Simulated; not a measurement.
Ca₃PbO (Pm-3m)

Theory: DFT PBEsol, scalar-relativistic, plane waves, PAW.

Plane waves to 420 eV, a k mesh through Γ of 8×8×8 on the computed 5-atom cell and Gaussian smearing (0.10 eV); no spin polarisation.

The structure is relaxed at this level of theory with its symmetry kept. Whether it is the stable form of this composition wasn't checked.

```yaml
crystal:
  lattice:
    - [4.79943, 0.00000, 0.00000]
    - [0.00000, 4.79943, 0.00000]
    - [0.00000, 0.00000, 4.79943]
  atoms:
    - { symbol: Ca, position: [0.00000, 0.50000, 0.50000] }
    - { symbol: Ca, position: [0.50000, 0.00000, 0.50000] }
    - { symbol: Ca, position: [0.50000, 0.50000, 0.00000] }
    - { symbol: Pb, position: [0.00000, 0.00000, 0.00000] }
    - { symbol: O, position: [0.50000, 0.50000, 0.50000] }
```

* Space group: Pm-3m (No. 221)
* Volume per atom: 22.11 Å³
* Formation energy from the elements' standard states (uncorrected): -1.632 eV/atom
* Kohn–Sham band gap: zero, with almost no states at the Fermi level
* Density of states at the Fermi level: 0.01 states/eV per cell (so small that it hangs on the mesh: a semimetal, or crossings between mesh points)
* Bulk modulus: 57 GPa
* Its pressure derivative: 4.4
* Bader charges (e): Ca (3 in the cell) 1.27, Pb (1 in the cell) -2.30, O (1 in the cell) -1.52

Spin-orbit coupling is left out, which matters for the bands of heavy elements.

Time and hardware: 9 of the runs behind this took 0.71 to 50 s of wall time each (median 5.2 s), on 1 to 4 threads of Arm Neoverse V2 (where recorded). For example: PBEsol single point (5 runs), 5.2 to 50 s each on one thread; PBEsol cell relaxation, 38 s on one thread. Each time covers all that its run computed. Some hosts were shared with other jobs. The program was a development build.
